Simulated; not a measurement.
**InGaP2: tests of the settings**

An exercise on one series of results from a longer session: the logs are not shown, and one member is left open.

Computed with an electronic-structure code (DFT PBEsol, scalar-relativistic, plane waves, PAW for the base; runs at other levels say so in their headings and inputs, unless a step's input says otherwise).

1 further run of the same task is left out (set aside as unsound or not needed). Runs told in other sessions of the task aren't counted.

### The starting structure

It takes space group R3m (No. 160, trigonal). Conventional cell: a = 4.055 Å, b = 4.055 Å, c = 19.903 Å, α = 90.00°, β = 90.00°, γ = 120.00°. In (site symmetry 3m) is surrounded by 4 P at 2.52 to 2.58 Å. Ga (site symmetry 3m) has 4 P at 2.38 to 2.45 Å in its first shell of neighbours. P (site symmetry 3m) is surrounded by 1 Ga at 2.38 Å and 3 In at 2.52 Å. Around P (site symmetry 3m) lie 3 Ga at 2.45 Å and 1 In at 2.58 Å.

Coordinates:

```
CELL_PARAMETERS angstrom
2.02737 1.17050 6.63434
-2.02737 1.17050 6.63434
0.00000 -2.34101 6.63434
ATOMIC_POSITIONS crystal
In 0.50025 0.50025 0.50025
Ga 0.00022 0.00022 0.00022
P 0.11958 0.11958 0.11958
P 0.62996 0.62996 0.62996
```

Source of the structure: the Materials Project (structure only). It is taken as it stands there.

### The base input

input.yaml

```yaml
crystal:
  lattice:
    - [2.0273717651, 1.1705036343, 6.6343427726]
    - [-2.0273717651, 1.1705036343, 6.6343427726]
    - [0.0, -2.3410072687, 6.6343427726]
  atoms:
    - { symbol: In, position: [0.500247, 0.500247, 0.500247] }
    - { symbol: Ga, position: [0.000219, 0.000219, 0.000219] }
    - { symbol: P, position: [0.119575, 0.119575, 0.119575] }
    - { symbol: P, position: [0.629958, 0.629958, 0.629958] }
basis:
  ecutwfc: 420
kpoints:
  mp_grid: { grid: [12, 12, 12] }
hamiltonian:
  xc: pbesol
scf:
  occupations: { method: gaussian, width: 0.02 }
output:
  forces: true
  stress: true
  eigenvalues: true
  populations: true
  write_density: true
  write_potential: true
  elf: true
  volumetric_format: npy
```

Its results, from an earlier run: -2687.4373 eV/atom at zero smearing, pressure -2.60 GPa, largest force 0.057 eV/Å, gap on the mesh 0.48 eV, in 8 SCF cycles and 39 s.

Set-up of the first run:

input.yaml

```yaml
crystal:
  lattice:
    - [2.0273717651, 1.1705036343, 6.6343427726]
    - [-2.0273717651, 1.1705036343, 6.6343427726]
    - [0.0, -2.3410072687, 6.6343427726]
  atoms:
    - { symbol: In, position: [0.500247, 0.500247, 0.500247] }
    - { symbol: Ga, position: [0.000219, 0.000219, 0.000219] }
    - { symbol: P, position: [0.119575, 0.119575, 0.119575] }
    - { symbol: P, position: [0.629958, 0.629958, 0.629958] }
basis:
  ecutwfc: 420
kpoints:
  mp_grid: { grid: [12, 12, 12] }
hamiltonian:
  xc: lda
scf:
  occupations: { method: gaussian, width: 0.02 }
output:
  forces: true
  stress: true
  eigenvalues: true
relax:
  adjacent_minimum: "off"
  f_tol: 0.01
  max_steps: 60
  cell: { stress_tol: 0.05 }
```

Command:

```
dft run input.yaml --threads 1 --pin off --max-ram 2560MiB --backend cpu --events-out ev --progress --plain --runs-dir out
```

Steps of the session up to this table: Relaxation, functional: LDA; Relaxation, functional: PBEsol; Relaxation, functional: PBE; Relaxation, functional: r2SCAN.

One of the session's tables, all rows but one given; the rest of the session is left out.

```
functional  a (Å)   c (Å)  volume (Å³/atom)  gap on the mesh (eV)
       LDA      ?       ?                 ?                     ?
    PBEsol  3.999  19.686             22.72                  0.66
       PBE  4.053  19.936             23.64                  0.53
    r2SCAN  4.014  19.765             22.98                  1.08
```

Q: Estimate the row for LDA from the others.

**Answer.** a (Å): 3.964; c (Å): 19.517; volume (Å³/atom): 22.13; gap on the mesh (eV): 0.68. In the column «a (Å)» it is the lowest.

Wall time of the runs with 4 atoms in the input, where recorded: PBEsol single point, 39 s; PBE cell relaxation, 2 min; LDA cell relaxation, 2.5 min; PBEsol cell relaxation, 2.5 min; r2SCAN cell relaxation, 5.4 min. They ran on one thread of Intel Xeon Platinum 8375C (Ice Lake). This isn't a like-for-like benchmark. The hosts were shared with other jobs. The program was a development build.
